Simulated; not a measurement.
Mg3ZnO4 from a database structure, 8 atoms and 66 valence electrons in a cell of about 75 Å³, was run 7 times in a PAW code, each time on 4 threads of AMD EPYC (Zen 3), on a shared host. The times are single readings and vary with the host's load.

| run | k mesh | irreducible k | cutoff (eV) | plane waves | bands | SCF iterations | wall time | peak host memory (GiB) |
| --- | --- | --- | --- | --- | --- | --- | --- | --- |
| relaxation, PBE | 8×8×8 | 65 | 420 | 1509 | 41 | 25 | 20 s | 0.54 |
| relaxation, r2SCAN | 8×8×8 | 65 | 500 | 1973 | 41 | 34 | 60 s | 0.74 |
| bands, PBE | 10×10×10 | 116 | 420 | 1425 | 39 | 7 | 15 s | 0.56 |
| single point, r2SCAN | 10×10×10 | 116 | 500 | 1973 | 39 | 7 | 27 s | 0.79 |
| single point, HSE06 | 6×6×6 | 32 | 420 | 1425 | 39 | 14 | 8.7 min | 3.5 |
| relaxation, PBEsol | 8×8×8 | 65 | 420 | 1425 | 41 | 50 | 65 s | 0.56 |
| single point, PBE0 | 6×6×6 | 32 | 420 | 1425 | 39 | 16 | 8.3 min | 3.5 |

The slowest run (single point, HSE06) took about 30 times as long as the quickest (bands, PBE).
